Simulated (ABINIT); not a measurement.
# SiC (Moissanite 3C) (F-43m) in ABINIT: single point with r2SCAN

Aim: the single point of SiC (Moissanite 3C) with r2SCAN.

Everything below comes from runs of ABINIT 10.8.3 (patched build). Logs are shortened: lines on timing, memory, paths and dates and some standing lists are left out, and cuts for length are marked. The log counts tension as positive stress, the text compression.

**Measured values to compare with.**

“Insight into the structural, elastic and electronic properties of a new orthorhombic 6O-SiC polytype”, 2020, pmc:7200658 quotes, for a bulk crystal of SiC: band gap 2.4 eV (indirect).

The runs below are set against these values where they give the same quantity.

### 1 The crystal as given

Symmetry: F-43m, No. 216, cubic system. Conventional cell: a = 4.358 Å, b = 4.358 Å, c = 4.358 Å, α = 90.00°, β = 90.00°, γ = 90.00°. Around Si (site symmetry -43m) lie 4 C at 1.89 Å. C (site symmetry -43m) is surrounded by 4 Si at 1.89 Å.

### 2 Single point, r2SCAN

run.abi

```
pp_dirpath "./"
pseudos "Si.GGA_PBE-JTH.xml, C.GGA_PBE-JTH.xml"

acell 3*1.0
rprim
     0.0000000000     4.1177132256     4.1177132256
     4.1177132256     0.0000000000     4.1177132256
     4.1177132256     4.1177132256     0.0000000000
ntypat 2
znucl 14 6
natom 2
typat 1 2
xred
     0.0000000000     0.0000000000     0.0000000000
     0.7500000000     0.7500000000     0.7500000000

ecut 24.0
pawecutdg 46.0

kptopt 1
ngkpt 6 6 6
nshiftk 1
shiftk 0.0 0.0 0.0

ixc -497498
usekden 1
pawxcdev 0

nband 8
occopt 3
tsmear 0.05 eV

nstep 100
tolvrs 1.0e-7

iomode 3
prtwf 0
prtden 0
prteig 0
prtebands 0
enunit 1
```

Potentials or basis: JTH PAW PBE v2.0.

The run is started by

```
$ abinit run.abi > log 2>&1
```

run.abo:

```text
.Version 10.8.3 of ABINIT
 Symmetries : space group F-4 3 m (#216); Bravais cF (face-center cubic)
================================================================================
 Values of the parameters that define the memory need of the present run
     intxc =       0    ionmov =       0      iscf =      17    lmnmax =       8
     lnmax =       4     mgfft =      27  mpssoang =       2    mqgrid =    3001
     natom =       2  nloc_mem =       2    nspden =       1   nspinor =       1
    nsppol =       1      nsym =      24    n1xccc =       1    ntypat =       2
    occopt =       3   xclevel =       2
       mpw =         797          nfft =       19683          nkpt =          16
 PAW method is used; the additional fine FFT grid is defined by:
   mgfftf=        36    nfftf =     46656
================================================================================
================================================================================

--------------------------------------------------------------------------------
------------- Echo of variables that govern the present computation ------------
--------------------------------------------------------------------------------
 -outvars: echo values of preprocessed input variables --------
            acell      1.0000000000E+00  1.0000000000E+00  1.0000000000E+00 Bohr
              amu      2.80855000E+01  1.20110000E+01
             ecut      2.40000000E+01 Hartree
           enunit           1
              ixc     -497498
         kptrlatt        6    0    0      0    6    0      0    0    6
          kptrlen      3.49399553E+01
            natom           2
            nband           8
            ngfft          27      27      27
          ngfftdg          36      36      36
             nkpt          16
            nstep         100
             nsym          24
           ntypat           2
           occopt           3
        pawecutdg      4.60000000E+01 Hartree
         pawxcdev           0
           prtden           0
        prtebands           0
           prteig           0
          prtkden           1
            prtwf           0
            rprim      0.0000000000E+00  4.1177132256E+00  4.1177132256E+00
                       4.1177132256E+00  0.0000000000E+00  4.1177132256E+00
                       4.1177132256E+00  4.1177132256E+00  0.0000000000E+00
          spgroup         216
           tolvrs      1.00000000E-07
           tsmear      1.83746611E-03 Hartree
            typat      1  2
          usekden           1
           useylm           1
           xangst      0.0000000000E+00  0.0000000000E+00  0.0000000000E+00
                       3.2684999978E+00  3.2684999978E+00  3.2684999978E+00
            xcart      0.0000000000E+00  0.0000000000E+00  0.0000000000E+00
                       6.1765698384E+00  6.1765698384E+00  6.1765698384E+00
             xred      0.0000000000E+00  0.0000000000E+00  0.0000000000E+00
                       7.5000000000E-01  7.5000000000E-01  7.5000000000E-01
            znucl       14.00000    6.00000

================================================================================

 chkinp: Checking input parameters for consistency.

================================================================================
== DATASET  1 ==================================================================

--- !DatasetInfo
iteration_state: {dtset: 1, }
dimensions: {natom: 2, nkpt: 16, mband: 8, nsppol: 1, nspinor: 1, nspden: 1, mpw: 797, }
cutoff_energies: {ecut:  24.0, pawecutdg:  46.0, }
electrons: {nelect:   8.00000000E+00, charge:   0.00000000E+00, occopt:   3.00000000E+00, tsmear:   1.83746611E-03, }
meta: {optdriver: 0, ionmov: 0, optcell: 0, iscf: 17, paral_kgb: 0, }
...

 Real(R)+Recip(G) space primitive vectors, cartesian coordinates (Bohr,Bohr^-1):
 R(1)=  0.0000000  4.1177132  4.1177132  G(1)= -0.1214266  0.1214266  0.1214266
 R(2)=  4.1177132  0.0000000  4.1177132  G(2)=  0.1214266 -0.1214266  0.1214266
 R(3)=  4.1177132  4.1177132  0.0000000  G(3)=  0.1214266  0.1214266 -0.1214266
 Unit cell volume ucvol=  1.3963629E+02 bohr^3
 Angles (23,13,12)=  6.00000000E+01  6.00000000E+01  6.00000000E+01 degrees

 Coarse grid specifications (used for wave-functions):

 getcut: wavevector=  0.0000  0.0000  0.0000  ngfft=  27  27  27
         ecut(hartree)=     24.000   => boxcut(ratio)=   2.02756

 Fine grid specifications (used for densities):

 getcut: wavevector=  0.0000  0.0000  0.0000  ngfft=  36  36  36
         ecut(hartree)=     46.000   => boxcut(ratio)=   2.02482

--- Pseudopotential description ------------------------------------------------
- pspini: atom type   1  psp file is ./Si.GGA_PBE-JTH.xml
 Pseudopotential format is: paw10
 basis_size (lnmax)=  4 (lmn_size=  8), orbitals=   0   0   1   1
 Spheres core radius: rc_sph= 1.90944987
 Shapefunction is BESSEL type: shapef(r,l)=aa(1,l)*jl(q(1,l)*r)+aa(2,l)*jl(q(2,l)*r)
 Radius for shape functions =  1.60149249
 Compensation charge density is not taken into account in XC energy/potential

- pspini: atom type   2  psp file is ./C.GGA_PBE-JTH.xml
 Pseudopotential format is: paw10
 basis_size (lnmax)=  4 (lmn_size=  8), orbitals=   0   0   1   1
 Spheres core radius: rc_sph= 1.50736703
 Shapefunction is SIN type: shapef(r)=[sin(pi*r/rshp)/(pi*r/rshp)]**2
 Radius for shape functions =  1.30052589
 Compensation charge density is not taken into account in XC energy/potential

   7.28524040E+01                                ecore*ucvol(ha*bohr**3)
--------------------------------------------------------------------------------

================================================================================

--- !BeginCycle
iteration_state: {dtset: 1, }
solver: {iscf: 17, nstep: 100, nline: 4, wfoptalg: 10, }
tolerances: {tolvrs: 1.00E-07, }
...

     iter   Etot(hartree)      deltaE(h)  residm     nres2
 ETOT  1  -7.8094910304469    -7.809E+00 2.412E-01 2.505E+01
 ETOT  2  -7.7605039273580     4.899E-02 3.483E-02 3.176E+00
 ETOT  3  -7.7599815040281     5.224E-04 1.176E-02 7.403E-01
 ETOT  4  -7.7591179732385     8.635E-04 8.135E-04 1.006E-02
 ETOT  5  -7.7591089839055     8.989E-06 7.309E-04 1.208E-03
 ETOT  6  -7.7591077523076     1.232E-06 2.770E-05 3.548E-05
 ETOT  7  -7.7591088446549    -1.092E-06 2.661E-05 6.099E-06
 ETOT  8  -7.7591090715498    -2.269E-07 3.945E-06 4.565E-07
 ETOT  9  -7.7591092015182    -1.300E-07 2.312E-06 3.599E-08

 At SCF step    9       nres2   =  3.60E-08 < tolvrs=  1.00E-07 =>converged.

Result for kinetic energy density :

--------------------------------------------------------------------------------
 Total kinetic energy density [Ha/Bohr^3]
)     Maximum=    8.2906E-01  at reduced coord.    0.7500    0.7500    0.7500
)     Minimum=    6.2576E-03  at reduced coord.    0.5000    0.5000    0.5000
   Integrated=    5.0828E+00
--------------------------------------------------------------------------------

 Cartesian components of stress tensor (hartree/bohr^3)
  sigma(1 1)= -5.23067372E-05  sigma(3 2)=  0.00000000E+00
  sigma(2 2)= -5.23067372E-05  sigma(3 1)=  0.00000000E+00
  sigma(3 3)= -5.23067372E-05  sigma(2 1)=  0.00000000E+00

--- !ResultsGS
iteration_state: {dtset: 1, }
comment   : Summary of ground state results
lattice_vectors:
- [  0.0000000,   4.1177132,   4.1177132, ]
- [  4.1177132,   0.0000000,   4.1177132, ]
- [  4.1177132,   4.1177132,   0.0000000, ]
lattice_lengths: [   5.82333,    5.82333,    5.82333, ]
lattice_angles: [ 60.000,  60.000,  60.000, ] # degrees, (23, 13, 12)
lattice_volume:   1.3963629E+02
convergence: {deltae: -1.300E-07, res2:  3.599E-08, residm:  2.312E-06, diffor: null, }
etotal    :  -7.75910920E+00
entropy   :   0.00000000E+00
fermie    :   3.11720190E-01
cartesian_stress_tensor: # hartree/bohr^3
- [ -5.23067372E-05,   0.00000000E+00,   0.00000000E+00, ]
- [  0.00000000E+00,  -5.23067372E-05,   0.00000000E+00, ]
- [  0.00000000E+00,   0.00000000E+00,  -5.23067372E-05, ]
pressure_GPa:   1.5389E+00
xred      :
- [  0.0000E+00,   0.0000E+00,   0.0000E+00, Si]
- [  7.5000E-01,   7.5000E-01,   7.5000E-01,  C]
cartesian_forces: # hartree/bohr
- [ -5.23134094E-28,  -5.23134094E-28,   1.56940228E-27, ]
- [  5.23134094E-28,   5.23134094E-28,  -1.56940228E-27, ]
force_length_stats: {min:   1.73503951E-27, max:   1.73503951E-27, mean:   1.73503951E-27, }
...

 Integrated electronic density in atomic spheres:
 ------------------------------------------------
 Atom  Sphere_radius  Integrated_density
    1        1.90945          1.67226569
    2        1.50737          2.57378313

================================================================================

 ----iterations are completed or convergence reached----

 Mean square residual over all n,k,spin=   87.494E-09; max=  23.117E-07
 reduced coordinates (array xred) for    2 atoms
       0.000000000000      0.000000000000      0.000000000000
       0.750000000000      0.750000000000      0.750000000000
 rms dE/dt=  6.0928E-27; max dE/dt=  8.6165E-27; dE/dt below (all hartree)
    1       0.000000000000      0.000000000000      0.000000000000
    2       0.000000000000      0.000000000000     -0.000000000000

 cartesian coordinates (angstrom) at end:
    1      0.00000000000000     0.00000000000000     0.00000000000000
    2      3.26849999781472     3.26849999781472     3.26849999781472

 cartesian forces (hartree/bohr) at end:
    1     -0.00000000000000    -0.00000000000000     0.00000000000000
    2      0.00000000000000     0.00000000000000    -0.00000000000000
 frms,max,avg= 1.0017255E-27 1.5694023E-27   0.000E+00  0.000E+00  0.000E+00 h/b

 cartesian forces (eV/Angstrom) at end:
    1     -0.00000000000000    -0.00000000000000     0.00000000000000
    2      0.00000000000000     0.00000000000000    -0.00000000000000
 frms,max,avg= 5.1510798E-26 8.0701910E-26   0.000E+00  0.000E+00  0.000E+00 e/A
 length scales=  1.000000000000  1.000000000000  1.000000000000 bohr
              =  0.529177210544  0.529177210544  0.529177210544 angstroms
 Fermi (or HOMO) energy (eV) =   8.48234   Average Vxc (eV)= -12.10130
 Eigenvalues (   eV  ) for nkpt=  16  k points:
 kpt#   1, nband=  8, wtk=  0.00463, kpt=  0.0000  0.0000  0.0000 (reduced coord)
  -8.55769    7.63939    7.63939    7.63939   14.37672   15.46078   15.46078   15.46078
 prteigrs : prtvol=0 or 1, do not print more k-points.

--- !EnergyTerms
iteration_state     : {dtset: 1, }
comment             : Components of total free energy in Hartree
kinetic             :  5.08275815995798E+00
hartree             :  1.19203100625524E+00
xc                  : -4.43920546693824E+00
Ewald energy        : -1.04656108845111E+01
psp_core            :  5.21729747847942E-01
local_psp           : -4.01162894237054E+00
PAW spherical_terms :  4.36073943920461E+00
internal            : -7.75918694055409E+00
'-kT*entropy'       : -8.75384111353129E-11
total_energy        : -7.75918694064163E+00
total_energy_eV     : -2.11138232796571E+02
...

--- !EnergyTermsDC
iteration_state     : {dtset: 1, }
comment             : '"Double-counting" decomposition of free energy'
band_energy         :  4.26224602124715E-01
Ewald energy        : -1.04656108845111E+01
psp_core            :  5.21729747847942E-01
xc_dc               : -1.41991437241764E+00
PAW spherical_terms :  3.17846170552539E+00
internal            : -7.75910920143067E+00
'-kT*entropy'       : -8.75384111353129E-11
total_energy_dc     : -7.75910920151821E+00
total_energy_dc_eV  : -2.11136117407257E+02
...

--- !EnergyTermsWithPAWCore
iteration_state     : {dtset: 1, }
comment             : 'Components of total free energy, including PAW core contributions'
Total energy        : -3.28311149108924E+02
Total energy DC     : -3.28311071369800E+02
Total energy (eV)   : -8.93380148726478E+03
Total energy DC (eV): -8.93379937187547E+03
...

 Cartesian components of stress tensor (hartree/bohr^3)
  sigma(1 1)= -5.23067372E-05  sigma(3 2)=  0.00000000E+00
  sigma(2 2)= -5.23067372E-05  sigma(3 1)=  0.00000000E+00
  sigma(3 3)= -5.23067372E-05  sigma(2 1)=  0.00000000E+00

-Cartesian components of stress tensor (GPa)         [Pressure=  1.5389E+00 GPa]
- sigma(1 1)= -1.53891734E+00  sigma(3 2)=  0.00000000E+00
- sigma(2 2)= -1.53891734E+00  sigma(3 1)=  0.00000000E+00
- sigma(3 3)= -1.53891734E+00  sigma(2 1)=  0.00000000E+00

== END DATASET(S) ==============================================================
================================================================================

 -outvars: echo values of variables after computation  --------
            acell      1.0000000000E+00  1.0000000000E+00  1.0000000000E+00 Bohr
           etotal     -7.7591092015E+00
            fcart     -5.2313409422E-28 -5.2313409422E-28  1.5694022827E-27
                       5.2313409422E-28  5.2313409422E-28 -1.5694022827E-27
            rprim      0.0000000000E+00  4.1177132256E+00  4.1177132256E+00
                       4.1177132256E+00  0.0000000000E+00  4.1177132256E+00
                       4.1177132256E+00  4.1177132256E+00  0.0000000000E+00
           strten     -5.2306737160E-05 -5.2306737160E-05 -5.2306737160E-05
                       0.0000000000E+00  0.0000000000E+00  0.0000000000E+00
           xangst      0.0000000000E+00  0.0000000000E+00  0.0000000000E+00
                       3.2684999978E+00  3.2684999978E+00  3.2684999978E+00
             xred      0.0000000000E+00  0.0000000000E+00  0.0000000000E+00
                       7.5000000000E-01  7.5000000000E-01  7.5000000000E-01
 Calculation completed.
```

It took 15 s on 1 thread of Arm Neoverse V2, shared host; peak memory 0.12 GiB.

Results:

| Quantity | Value |
| --- | --- |
| Free energy | -211.1361 eV |
| Pressure | 1.5 GPa |
| Band gap on the k mesh | 1.69 eV, indirect (least direct gap 5.03 eV) |
| Valence electrons inside the program's atomic spheres | Si 1.67; C 2.57 |

Caveat: totals of a meta-GGA on PAW files have another zero than those of a GGA; the PAW data sets were made with another functional, which shifts forces and pressure a little.

### 3 How close it comes

Step 2. Against the measured gap of SiC, 2.4 eV (indirect; quoted in “Insight into the structural, elastic and electronic properties of a new orthorhombic 6O-SiC polytype”, 2020, pmc:7200658), the calculated 1.69 eV is off by -0.71 eV. The value is that of r2SCAN on a finite k mesh, which can miss the band edges, without temperature or zero-point motion.
